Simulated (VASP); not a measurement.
Crystal: Mg2Ge.

```
Ge Mg
1.0
     0.00000    3.18900    3.18900
     3.18900    0.00000    3.18900
     3.18900    3.18900    0.00000
Ge Mg
1 2
Direct
  0.00000 0.00000 0.00000
  0.75000 0.75000 0.75000
  0.25000 0.25000 0.25000
```

Base run:

```yaml
Program: VASP 6.6.1
Functional: PBEsol
Potentials_or_basis: VASP PAW PBE potentials, release 64 (Ge_d, Mg)
Cutoff: 520 eV
k_mesh: 8 × 8 × 8
Occupations: gaussian, width 0.02 eV
Spin: no spin polarisation
```

Its results: band gap on the k mesh 0.09 eV, indirect (least direct gap 1.00 eV); pressure -0.4 GPa.

**Question.** The run is repeated on the same cell with these changes: functional from PBEsol to LDA; potentials or basis from VASP PAW PBE potentials, release 64 (Ge_d, Mg) to VASP PAW LDA potentials, release 64 (Ge_d, Mg). What comes out?

**Answer.** Band gap on the k mesh 0.14 eV, indirect (least direct gap 0.93 eV); pressure -2.6 GPa.

Caveats: the PAW data sets were made with another functional, which shifts forces and pressure a little (some runs).

Wall times with 3 atoms in the input: PBEsol band structure, 53 s; LDA band structure, 54 s. They ran on one MPI rank of Intel Xeon 6975P-C (Granite Rapids). Launch command: `mpirun -np 1 vasp_std > vasp.out`. This isn't a like-for-like benchmark. The hosts were shared, so the times are rough.
